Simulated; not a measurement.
NbW:

```
W Nb
1.0
     1.61743   -2.27363    0.00000
     1.61743    2.27363    0.00000
     0.00000    0.00000    4.59849
W Nb
1 1
Direct
  0.50000 0.50000 0.50000
  0.00000 0.00000 0.00000
```

The cell comes from a database or a generator and needn't be the stable form of this composition.

Base run:

```yaml
Program: an electronic-structure code
Functional: PBEsol
Potentials_or_basis: all-electron LAPW, scalar-relativistic
Cutoff: 273 eV (chosen from the basis error)
Basis_error_allowed: 0.001 eV/atom
k_mesh: 10 × 10 × 6
Occupations: fermi-dirac, width 0.05 eV
Spin: no spin polarisation
```

Its results: pressure -6.7 GPa.

Task: After a change of settings the same cell gave: pressure 0.6 GPa. Which change was it?
A. potentials or basis from all-electron LAPW, scalar-relativistic to all-electron PAW datasets made for the crystal
B. k mesh from 10 × 10 × 6 to 8 × 8 × 4
C. potentials or basis from all-electron LAPW, scalar-relativistic to all-electron LAPW, inner shells corrected to Dirac's equation
D. potentials or basis from all-electron LAPW, scalar-relativistic to all-electron LAPW, non-relativistic

Result: D.

Caveats: relativity is left out, which matters for the heavier elements (some runs).

The runs don't all hold the same shells in valence.

Wall time of the runs with 2 atoms in the input: PBEsol single point, 62 s on one thread of Arm Neoverse V1; PBEsol band structure (4 runs), 74 s to 2.1 min each on one thread of Intel Xeon at 2.5 GHz (Skylake/Cascade Lake). This isn't a like-for-like benchmark. The hosts were shared with other jobs. The program was a development build.
